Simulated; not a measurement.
**MnS under changes of volume**

One of the cells (15.435 Å³/atom); the others are scaled copies at fixed shape and fractional positions:

```
Mn S
1.0
     0.00000    2.48984    2.48984
     2.48984    0.00000    2.48984
     2.48984    2.48984    0.00000
Mn S
1 1
Direct
  0.00000 0.00000 0.00000
  0.75000 0.75000 0.75000
```

The cell is a database's computed one.

- Program: an electronic-structure code
- Functional: r2SCAN
- Potentials or basis: all-electron LAPW, scalar-relativistic
- Cutoff: 338 eV (chosen from the basis error)
- Basis error allowed: 0.001 eV/atom
- k mesh: 9 × 9 × 9
- Occupations: fermi-dirac, width 0.05 eV
- Spin: collinear spin, ferromagnetic start
- Starting moments: [4.0, 0.0] μB

| volume (Å³/atom) | energy over the lowest point (meV/atom) | pressure (GPa) | moment (μB per cell) |
| --- | --- | --- | --- |
| 14.527 | 315.89 | 38.8 | 3.45 |
| 14.830 | 244.65 | 35.7 | 3.56 |
| 15.133 | 180.78 | 33.9 | 3.72 |
| 15.435 | 115.46 | 33.2 | 3.94 |
| 15.738 | ? | ? | ? |
| 16.041 | 0.00 | 28.6 | 4.14 |

What does the run at 15.738 Å³/atom give?

Energy over the lowest point 55.29 meV/atom; pressure 30.4 GPa; moment 4.01 μB per cell.

Worked out: A Birch-Murnaghan fit of order 3 (a polynomial in V^(-2/3)) to the other rows has no minimum within the range. It gives 56.44 meV/atom at 15.738 Å³/atom, against the run's 55.29, and -dE/dV = 30.8 GPa, against 30.4. A parabola through the other rows of the moment, of slope 0.43 μB per Å³/atom there, gives 4.03 μB, against the run's 4.01.

Energies are extrapolated to zero smearing.

Caveats: a cell with one magnetic atom can't hold antiferromagnetic order, which such compounds often take.

Time and hardware: 6 timed runs behind this (r2SCAN single point; inputs of 2 atoms) needed 26 to 56 s of wall time each (median 27 s), on 2 threads of AMD EPYC 7R43 (Zen 3). Launch command: `dft run input.yaml --threads 2 --pin off --max-ram 6144MiB --backend cpu --events-out ev --progress --plain --runs-dir out`. The hosts were shared, and the program was a development build.
